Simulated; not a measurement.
The system is FeAgO2.

```
CELL_PARAMETERS angstrom
1.51955 0.87731 6.19667
-1.51955 0.87731 6.19667
0.00000 -1.75463 6.19667
ATOMIC_POSITIONS crystal
Ag 0.00000 0.00000 0.00000
Fe 0.50000 0.50000 0.50000
O 0.88880 0.88880 0.88880
O 0.11120 0.11120 0.11120
```

- Program: an electronic-structure code
- Task: relaxation of cell and atoms
- Functional: PBE
- Potentials or basis: built-in PAW
- Cutoff: 420 eV (not typed: the program's choice for these potentials)
- k mesh: 10 × 10 × 10
- Occupations: fermi-dirac, width 0.05 eV
- Spin: collinear spin, ferromagnetic start
- Starting moments: [0.0, 3.0, 0.0, 0.0] μB

At the start: volume 12.39 Å³/atom.

Task: How do energy, volume and symmetry change on relaxing?

Result: It ends after 6 steps and the volume is 12.73 Å³/atom (+2.7 %); space group R-3m (No. 166, to 0.05 Å); moment 4.80 μB per cell.

The path:
```tsv
step	energy change (eV)	largest force (eV/Å)	volume (Å³)
1	0.0000	0.0250	49.57
2	-0.0125	0.0275	50.33
3	-0.0136	0.0007	50.84
4	-0.0182	0.0014	50.84
5	-0.0180	0.0008	50.92
6	-0.0182	0.0007	50.92
```

Final structure:
```
Ag Fe O
1.0
     1.52952    0.88307    6.28292
    -1.52952    0.88307    6.28292
     0.00000   -1.76613    6.28292
Ag Fe O
1 1 2
Direct
  0.00000 0.00000 0.00000
  0.50000 0.50000 0.50000
  0.88883 0.88883 0.88883
  0.11117 0.11117 0.11117
```

Caveat: the plane-wave basis is chosen anew once the cell has moved, so the energies of steps on either side of that aren't comparable; the pressure holds a Pulay correction of +0.5 GPa for the finite cutoff; a cell with one magnetic atom can't hold antiferromagnetic order, which such compounds often take.

The PBE cell relaxation behind this (4 atoms in its input) needed 64 s (wall time) on 2 threads of Intel Xeon Platinum 8259CL (Skylake/Cascade Lake), with a peak memory of 0.61 GiB. Launch command: `dft run input.yaml --threads 2 --pin off --max-ram 5632MiB --backend cpu --events-out ev --progress --plain --runs-dir out`. The host was shared, so the time is rough. The program was a development build.
